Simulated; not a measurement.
The cell is a 14-atom cell of SrLa2S4 (I-42d) from a materials database; cell and atoms were relaxed with r2SCAN. It is tetragonal, I-42d (No. 122); a = 8.827 Å, c = 8.790 Å in the conventional setting, 24.46 Å³ an atom. Sr is surrounded by 8 S at 2.99–3.18 Å; La is surrounded by 8 S at 2.91–3.16 Å; S is surrounded by 4 La at 2.91–3.16 Å and 2 Sr at 2.99–3.18 Å.

```cif
data_structure
_symmetry_space_group_name_H-M 'I-42d'
_symmetry_Int_Tables_number 122
_cell_length_a 8.8272
_cell_length_b 8.8272
_cell_length_c 8.7899
_cell_angle_alpha 90.000
_cell_angle_beta 90.000
_cell_angle_gamma 90.000
_cell_volume 684.91
loop_
_atom_site_label
_atom_site_type_symbol
_atom_site_symmetry_multiplicity
_atom_site_Wyckoff_symbol
_atom_site_fract_x
_atom_site_fract_y
_atom_site_fract_z
_atom_site_occupancy
Sr1 Sr 4 b 0.00000 0.00000 0.50000 1
La1 La 8 d 0.75000 0.12947 0.87500 1
S1 S 16 e 0.17477 0.92551 0.19277 1
```

3 runs of a PAW code on this cell differ in the functional (and in the settings that go with it). Levels are in eV from each run's valence top; v1 is the last filled band, c1 the first empty one.

Run A, mean stress -0.7 GPa (compression positive):
```
point     v5     v3     v1    c1    c2    c3
    Γ  -0.58  -0.20   0.00  3.83  3.95  4.11
    X  -0.97  -0.89  -0.35  4.18  4.18  4.75
    M  -1.02  -0.25  -0.06  4.83  4.83  4.92
```

Run B, mean stress 0.0 GPa (compression positive):
```
point     v5     v3     v1    c1    c2    c3
    Γ  -0.52  -0.19   0.00  2.25  2.27  2.39
    X  -0.87  -0.80  -0.31  2.46  2.46  2.89
    M  -0.90  -0.24  -0.03  2.80  2.80  2.93
```

Run C, mean stress 0.0 GPa (compression positive):
```
point     v5     v3     v1    c1    c2    c3
    Γ  -0.53  -0.20   0.00  2.63  2.67  2.81
    X  -0.89  -0.80  -0.31  2.87  2.87  3.35
    M  -0.92  -0.24  -0.03  3.25  3.25  3.42
```

**Question.** Match the runs to PBE, r2SCAN, PBE0.

**Answer.** A is PBE0, B is PBE, C is r2SCAN. In order of the gap: PBE 2.25, r2SCAN 2.63, PBE0 3.83 eV.

The values are computed, spin-unpolarised, and not measurements.

Spin-orbit coupling is left out.

The stress of a hybrid is loosely converged in these runs.

The meshes of the hybrids are coarse, so their gaps aren't converged to the digits shown.

Wall-clock times with 14 atoms in the input: r2SCAN single point, 22 s; PBE band structure, 46 s; PBE0 single point, 60 s; r2SCAN relaxation, 65 s; PBE relaxation, 69 s. They ran on one NVIDIA H100 GPU, with 2 threads of AMD EPYC 7R13 (Zen 3). The times give a sense of scale, and aren't a controlled comparison. The hosts were shared, and the program was a development build.
